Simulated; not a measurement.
Straining ScS

Level of theory: DFT PBE, scalar-relativistic, plane waves, PAW. Run with 420 eV cutoff, 12×12×8 k-mesh, Gaussian smearing of 0.10 eV, no spin polarisation.

The relaxed crystal:

```yaml
crystal:
  lattice:
    - [2.60896, 2.60896, 0.00000]
    - [-2.60896, 2.60896, 0.00000]
    - [0.00000, 0.00000, 5.21792]
  atoms:
    - { symbol: Sc, position: [0.50000, 0.50000, 0.00000] }
    - { symbol: Sc, position: [0.00000, 0.00000, 0.50000] }
    - { symbol: S, position: [0.00000, 0.00000, 0.00000] }
    - { symbol: S, position: [0.50000, 0.50000, 0.50000] }
```

Deformation: uniaxial strain along c, with the lengths of a and b and the atoms relaxed and the angles held, all within the symmetry that the strain leaves. Energies are extrapolated to zero smearing.

| strain (%) | ΔE (meV/atom) | a (Å) | b (Å) | c (Å) |
| --- | --- | --- | --- | --- |
| -4.5 | 30.1 | 3.711 | 3.711 | 4.983 |
| -3.0 | 12.6 | 3.704 | 3.704 | 5.061 |
| -1.5 | 3.0 | 3.696 | 3.696 | 5.140 |
| +0.0 | 0.0 | 3.690 | 3.690 | 5.218 |
| +1.5 | 2.6 | 3.682 | 3.682 | 5.296 |
| +3.0 | 10.0 | 3.677 | 3.677 | 5.374 |
| +4.5 | 21.4 | 3.671 | 3.671 | 5.453 |

(1) What stiffness (1/V) d²E/dε² at zero strain does a cubic fit over all points give?

(2) How does the free axis a answer a small strain?

Results:

(1) A cubic fit gives (1/V) d²E/dε² = 230 GPa at zero strain (Young's modulus along this axis, angles held).

(2) Between the innermost points its strain is -0.12 times the applied one.

Wall time of the runs with 4 atoms in the input, where recorded: PBE single point, 6.7 s; PBE cell relaxation (6 runs), 30 to 31 s each. They ran on one thread (processor not recorded). The times give a sense of scale, and aren't a controlled comparison. The program was a development build.
